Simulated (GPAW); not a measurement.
Here is a GPAW 26.7.0 calculation.

run.py

```python
from ase.calculators.mixing import SumCalculator
from ase.filters import FrechetCellFilter
from ase.io import read, write
from ase.optimize import FIRE
from ase.units import GPa
from dftd3.ase import DFTD3
from gpaw import GPAW, PW, setup_paths

setup_paths.insert(0, '.')

atoms = read('GaP.cif')

calc = GPAW(mode=PW(600),
            xc='GGA_X_OPTX+GGA_C_LYP',
            kpts={'size': (6, 6, 3), 'gamma': True},
            occupations={'name': 'fermi-dirac', 'width': 0.05},
            nbands=18,
            convergence={'density': 1e-05, 'energy': 1e-05},
            eigensolver='davidson',
            maxiter=150,
            txt='gpaw.txt')
atoms.calc = SumCalculator([calc, DFTD3(method='olyp', damping='d3bj')])
opt = FIRE(FrechetCellFilter(atoms, scalar_pressure=-2 * GPa), trajectory='relax.traj', logfile='-')
done = opt.run(fmax=0.02, steps=60)
calc.write('gs.gpw')
write('result.traj', atoms)
print('Converged:', done)
print('Cell:', atoms.cell.cellpar().round(4))
print('Volume:', round(atoms.get_volume(), 4))
print(atoms.get_scaled_positions().round(5))
```

File GaP.cif:

```cif
data_GaP
_cell_length_a 3.84171888
_cell_length_b 3.84171888
_cell_length_c 6.33293273
_cell_angle_alpha 90.00000000
_cell_angle_beta 90.00000000
_cell_angle_gamma 120.00000000
_space_group_name_H-M_alt 'P6_3mc'
_space_group_name_Hall 'P 6c -2c'
_space_group_IT_number 186
loop_
_space_group_symop_operation_xyz
'x,y,z'
'x-y,x,z+1/2'
'-y,x-y,z'
'-x,-y,z+1/2'
'-x+y,-x,z'
'y,-x+y,z+1/2'
'y,x,z+1/2'
'x,x-y,z'
'x-y,-y,z+1/2'
'-y,-x,z'
'-x,-x+y,z+1/2'
'-x+y,y,z'
loop_
_atom_site_label
_atom_site_type_symbol
_atom_site_symmetry_multiplicity
_atom_site_Wyckoff_symbol
_atom_site_fract_x
_atom_site_fract_y
_atom_site_fract_z
_atom_site_occupancy
Ga1 Ga 2 b 0.3333333333 0.6666666667 0.0000544900 1
P1 P 2 b 0.3333333333 0.6666666667 0.3739455100 1
```

Potentials or basis: PAW data sets generated in the run's folder for this functional, pw.

Launch:

```bash
$ gpaw-setup -f GGA_X_OPTX+GGA_C_LYP Ga P
$ OMP_NUM_THREADS=1 python run.py
```

Task: Estimate the dispersion energy per atom.

Result: -0.917 eV.

Task: Predict the band gap on the k mesh.

Result: 1.67 eV, direct.

Task: What does it give for the relaxed cell?

Result: a = 3.829 Å, b = 3.829 Å, c = 6.308 Å, α = 90.00°, β = 90.00°, γ = 120.00°.

Task: Estimate the relaxed volume.

Result: 20.02 Å³/atom.

Stress tensor (GPa, compression positive):
```
-2.05  0.00  0.00
 0.00 -2.05  0.00
 0.00  0.00 -1.97
```

Caveat: the data sets keep Ga 3d, Li 1s and Be 1s frozen, and some such compounds lay over 1.5 % in volume off other programs; the real-space grid changes only in steps as the cell moves; an odd mesh through Γ misses points on the zone boundary, where band edges often lie.

Run time: the OLYP+D3(BJ) cell relaxation behind this (4 atoms in its input) took 44 s of wall time on one thread of AMD EPYC 7R13 (Zen 3). The host was shared with other jobs, which can slow a run.
